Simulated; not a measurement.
**Relaxation of Na2Te**

These are results of DFT r2SCAN, scalar-relativistic, plane waves, PAW, not measurements. Run with 500 eV cutoff, 6×6×4 k-mesh, Gaussian smearing of 0.02 eV, no spin polarisation.

What was changed: biaxial strain in the a-b plane, c and atoms relaxed: +3.0 %.

Command:

```bash
dft run input.yaml --threads 1 --pin off --max-ram 2560MiB --backend cpu --events-out ev --progress --plain --runs-dir out
```

Input:

```yaml
crystal:
  lattice:
    - [3.748437871, 3.748437871, 0.0]
    - [-3.748437871, 3.748437871, 0.0]
    - [0.0, 0.0, 7.1475067753]
  atoms:
    - { symbol: Na, position: [0.0, 0.5, 0.75] }
    - { symbol: Na, position: [0.5, 0.0, 0.75] }
    - { symbol: Na, position: [0.5, 0.0, 0.25] }
    - { symbol: Na, position: [0.0, 0.5, 0.25] }
    - { symbol: Te, position: [0.0, 0.0, 0.0] }
    - { symbol: Te, position: [0.5, 0.5, 0.5] }
basis:
  ecutwfc: 500
kpoints:
  mp_grid: { grid: [6, 6, 4] }
hamiltonian:
  xc: r2scan
scf:
  occupations: { method: gaussian, width: 0.02 }
output:
  forces: true
  stress: true
  eigenvalues: true
  write_density: true
  write_potential: true
  elf: true
  volumetric_format: npy
relax:
  adjacent_minimum: "off"
  f_tol: 0.008
  max_steps: 40
  cell: { stress_tol: 0.015, fix: [a, b, gamma] }
```

F is the free energy. Steps run on the plane waves of an earlier cell, but the last one, and at times one on the way, on a freshly chosen basis, so a repeated geometry can differ a little in energy. The held parts of the cell keep their stress, so P needn't end at zero.

Steps:

```tsv
step	F − F(1) (eV)	largest force component (eV/Å)	V (Å³/atom)	P (GPa)
1	0.0000	0.000	33.476	-0.79
2	-0.0001	0.000	33.433	-0.77
3	-0.0002	0.000	33.380	-0.74
4	-0.0002	0.000	33.380	-0.74
```

Relaxed structure:

```cif
data_structure
_symmetry_space_group_name_H-M 'P 1'
_symmetry_Int_Tables_number 1
_cell_length_a 5.3011
_cell_length_b 5.3011
_cell_length_c 7.1270
_cell_angle_alpha 90.000
_cell_angle_beta 90.000
_cell_angle_gamma 90.000
_cell_volume 200.28
loop_
_atom_site_label
_atom_site_type_symbol
_atom_site_fract_x
_atom_site_fract_y
_atom_site_fract_z
_atom_site_occupancy
Na1 Na 0.00000 0.50000 0.75000 1
Na2 Na 0.50000 0.00000 0.75000 1
Na3 Na 0.50000 0.00000 0.25000 1
Na4 Na 0.00000 0.50000 0.25000 1
Te1 Te 0.00000 0.00000 0.00000 1
Te2 Te 0.50000 0.50000 0.50000 1
```

The structure is tetragonal, space group I4/mmm (No. 139). Conventional cell: a = 5.301 Å, b = 5.301 Å, c = 7.127 Å, α = 90.00°, β = 90.00°, γ = 90.00°. Na (site symmetry -4m2) is surrounded by 4 Te at 3.19 Å and 2 Na at 3.56 Å. Te (site symmetry 4/mmm) has 8 Na at 3.19 Å as nearest neighbours.

The run converged. It took 2 min on 1 thread of Arm Neoverse V1, with other jobs on the host, peak memory 0.92 GiB.